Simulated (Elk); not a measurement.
**Compton profiles of PtSe2 (P-3m1)**

```yaml
crystal:
  lattice:
    - [3.72400, 0.00000, 0.00000]
    - [-1.86200, 3.22508, 0.00000]
    - [0.00000, 0.00000, 5.06200]
  atoms:
    - { symbol: Pt, position: [0.00000, 0.00000, 0.00000] }
    - { symbol: Se, position: [0.33333, 0.66667, 0.25000] }
    - { symbol: Se, position: [0.66667, 0.33333, 0.75000] }
```

The conventional cell has a = 3.724 Å, b = 3.724 Å, c = 5.062 Å, α = 90.00°, β = 90.00°, γ = 120.00°. Around Pt (atom 1) lie 6 Se at 2.49 Å. Se (atom 2) has 3 Pt at 2.49 Å as nearest neighbours.

Level of theory, where no other is named: PBEsol, all-electron APW+lo in Elk 11.2.3 with local patches, scalar-relativistic. k mesh 8×8×6, Fermi-Dirac smearing of 0.027 eV, RKmax 7.5. Cell and positions are as listed in the database, not relaxed. This phase needn't be the one found at ambient conditions.

The momentum density of the 62 electrons in bands (cores left out) is summed up to 8 bohr⁻¹ and integrated over planes: J(p) = ∬ ρ(p) d²p⊥, in electrons a cell per bohr⁻¹, impulse approximation, no correlation correction.

Q: What are the directional profiles (Cartesian directions)?

A: 

| p (bohr⁻¹) | J[x] | J[y] | J[z] |
| --- | --- | --- | --- |
| 0.00 | 15.407 | 15.181 | 15.437 |
| 0.25 | 14.735 | 14.773 | 14.847 |
| 0.50 | 13.070 | 13.225 | 13.081 |
| 0.75 | 10.797 | 10.690 | 10.533 |
| 1.00 | 8.129 | 8.125 | 8.056 |
| 1.25 | 6.282 | 6.367 | 6.341 |
| 1.50 | 5.307 | 5.240 | 5.296 |
| 1.75 | 4.416 | 4.455 | 4.525 |
| 2.00 | 3.869 | 3.879 | 3.910 |
| 2.25 | 3.435 | 3.410 | 3.418 |
| 2.50 | 3.012 | 3.003 | 3.006 |
| 2.75 | 2.644 | 2.663 | 2.665 |
| 3.00 | 2.373 | 2.376 | 2.381 |
| 3.25 | 2.140 | 2.133 | 2.135 |
| 3.50 | 1.924 | 1.923 | 1.925 |
| 3.75 | 1.736 | 1.738 | 1.740 |
| 4.00 | 1.568 | 1.571 | 1.571 |

Q: How many electrons have |p| along the first direction under 4 bohr⁻¹?

A: Twice the area under J[x] is 46.18 (the cutoff trims the planes, and the coarse grid in p adds an error of a per cent or so) of 62; the rest lies at higher momentum, in the tails that orthogonality to the cores and any tightly bound shells give, or beyond the cutoff.

Keep in mind: no spin-orbit coupling on heavy atoms; the listed cell is idealised, measured hot or off later refinements; this read-out of Elk was held against a second program or published values on a few crystals only; momentum cutoff trims the tails of tight shells; anisotropy of a metal carries mesh noise.

Time and hardware: the Elk run behind this (3 atoms in its input, one SCF iteration) took 2.6 min of wall time on 2 threads of Arm Neoverse V1. Launch command: `OMP_NUM_THREADS=2 elk`. The host was shared with other jobs, which can slow a run.
